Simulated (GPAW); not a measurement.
Runs of GPAW 26.7.0 on CdSe (Cadmoselite). The structure is hexagonal, space group P6_3mc (No. 186). The conventional cell has a = 4.300 Å, b = 4.300 Å, c = 7.020 Å, α = 90.00°, β = 90.00°, γ = 120.00°. Cd (site symmetry 3m) is surrounded by 4 Se at 2.61 to 2.70 Å. Around Se (site symmetry 3m) lie 4 Cd at 2.61 to 2.70 Å. 

```csv
task,level,potentials or basis,spin,cell,k mesh,eigensolver,maxiter,optimizer,fmax,max steps,other keys,mesh quality,gap on the mesh (eV),pressure (GPa),relaxed volume (Å³/atom),largest force (eV/Å)
relaxation of cell and atoms,OLYP+D3(BJ),"PAW data sets generated in the run's folder for this functional, pw",off,relaxed,5 × 5 × 3,davidson,150,BFGS,0.02 eV/Å,60,-,not flagged,1.23,0.0,27.11,-
relaxation of cell and atoms,SCAN+D3(BJ),"GPAW PAW data sets (gpaw-data 1.2.1), pw",off,relaxed,5 × 5 × 3,-,150,BFGS,0.05 eV/Å,100,-,not flagged,1.04,0.0,28.24,0.02
band structure,mBEEF,"GPAW PAW data sets (gpaw-data 1.2.1), pw","SOC, no magnetisation",as given,5 × 5 × 3,-,150,-,-,-,-,not flagged,1.25,2.1,-,(b)
band structure,GLLB-SC,"the program's PAW data sets (release 1.2.1) made for this functional, pw",off,as given,5 × 5 × 3,-,150,-,-,-,-,not flagged,(a),-,-,-
band structure,vdW-DF-cx,"GPAW PAW data sets (gpaw-data 1.2.1), pw","SOC, no magnetisation",as given,5 × 5 × 3,-,150,-,-,-,-,not flagged,0.51,-,-,(c)
relaxation of cell and atoms,BLYP+D4,"PAW data sets generated in the run's folder for this functional, pw",off,relaxed,5 × 5 × 3,davidson,150,BFGS,0.05 eV/Å,40,-,not flagged,0.52,0.0,29.01,0.01
electron localisation function,vdW-DF-cx,"GPAW PAW data sets (gpaw-data 1.2.1), pw",off,as given,4 × 4 × 2,davidson niter=4,150,-,-,-,-,coarse,0.63,-,-,0.30
Wannier functions,vdW-DF-cx,"GPAW PAW data sets (gpaw-data 1.2.1), pw",off,as given,4 × 4 × 2,davidson niter=4,80,-,-,-,"several, not listed",coarse,0.63,-,-,0.30
```

Alike in all rows: cutoff (eV) 600; smearing fermi-dirac 0.05 eV.

Fill in the values left out.

(a) 1.58; (b) 0.26; (c) 0.29.

Caveats: some runs use coarse meshes; the PAW data sets were made with another functional, which shifts forces and pressure a little (some runs); the real-space grid changes only in steps as the cell moves (some runs); spin-orbit coupling was added after a scalar SCF, so levels and gaps hold it while energy, forces, pressure and moments don't (some runs); this program's spin-orbit splittings come out too wide for heavy elements (some runs); the GLLB-SC gap is the Kohn-Sham gap of the path plus the derivative discontinuity (some runs); a model potential gives levels but no total energy (some runs).

A k mesh can miss the band edges, and rows without SOC leave out spin-orbit coupling on Cd, Se.

Timing: 8 timed runs behind this (inputs of 4 atoms) took 14 s to 5.7 min of wall time each (median 1.9 min), on one thread of various Arm Neoverse and Intel Xeon processors. For example: BLYP+D4 cell relaxation, 99 s; GLLB-SC band structure, 1.8 min; vdW-DF-cx band structure, 2 min; OLYP+D3(BJ) cell relaxation, 2.4 min; mBEEF band structure, 4.4 min; SCAN+D3(BJ) cell relaxation, 5.7 min. Each time covers all that its run computed. The hosts were shared with other jobs.
